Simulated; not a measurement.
Wires are cut from relaxed bulk HgS (F-43m, not its usual structure, 26.88 Å³/atom, gap on the mesh 0.00 eV); atoms and period are relaxed, and energies count from that bulk.

These are results of DFT PBE, scalar-relativistic, plane waves, PAW, not measurements.

Cutoff 420 eV, Gaussian smearing of 0.05 eV, energies at zero smearing, symmetry of each start kept, collinear spin where a moment is listed.

```tsv
start	atoms	k mesh	excess energy (eV per host atom)	line energy (eV/Å)	period (Å)	gap on the mesh (eV)	size of the moment (μB per cell)
[110] wire, 14 host atoms a period*	14	1×1×8	0.129	0.438	4.118	0.19	0.00
[110] wire, 16 host atoms a period	16	1×1×8	0.115	0.438	4.191	0.35	0.00
```

* ends far from its start.

Spin-orbit coupling is left out, which matters for the bands of heavy elements.

Gaps under about 0.2 eV rest on few k points and may close between them. Each run keeps its start's symmetry and one magnetic start, so lower states can exist.

Cost: 2 runs of about 87 core-minutes in all, on AMD EPYC 9R45 (Zen 5) (shared hosts).